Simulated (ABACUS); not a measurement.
The system is SiC (Moissanite 3C).

```xyz
2
Lattice="0.0000 2.1790 2.1790 2.1790 0.0000 2.1790 2.1790 2.1790 0.0000" Properties=species:S:1:pos:R:3 pbc="T T T"
Si    0.0000    0.0000    0.0000
C     3.2685    3.2685    3.2685
```

Program: ABACUS 3.10.1. Alike in all runs: task single point; no spin polarisation; cell as given; smearing fermi-dirac 0.05 eV.

Problem. Order these runs on this cell by their band gap on the k mesh, lowest first.
A. level PBE; potentials or basis PseudoDojo NC SR 0.4.1 PBE standard, DZP LCAO (the cutoffs set its grid); k mesh 9 × 9 × 9; cutoff (eV) 1361; SCF threshold on the density 1e-07; eigensolver scalapack_gvx
B. level LDA; potentials or basis GBRV ultrasoft 1.5 LDA, plane waves; k mesh 8 × 8 × 8; cutoff (eV) 544; SCF threshold on the density 1e-08; eigensolver dav
C. level rSCAN; potentials or basis SG15 ONCV 1.2 PBE, plane waves; k mesh 6 × 6 × 6; cutoff (eV) 1293; SCF threshold on the density 1e-08; eigensolver dav
D. level SCAN; potentials or basis SG15 ONCV 1.2 PBE, DZP LCAO (the cutoffs set its grid); k mesh 7 × 7 × 7; cutoff (eV) 1361; SCF threshold on the density 1e-07; eigensolver genelpa

Solution. B (1.32 eV), A (1.52 eV), C (1.73 eV), D (1.94 eV).

Caveats: the atomic orbitals were generated for these runs and aren't a published set (some runs); an odd mesh through Γ misses points on the zone boundary, where band edges often lie (some runs); the basis of atomic orbitals isn't converged, which shifts pressures, moduli and gaps (some runs).

Not every run made on this cell is shown here.

Wall-clock times with 2 atoms in the input: PBE band structure, 2.5 s; LDA band structure, 7.9 s; rSCAN band structure, 8.8 s; SCAN band structure, 11 s. They ran on 4 MPI ranks of various AMD EPYC and Intel Xeon processors. Launch command of the longest: `OMP_NUM_THREADS=1 mpirun -np 4 abacus > log`. Each time covers all that its run computed. The hosts were shared with other jobs, which can slow a run.
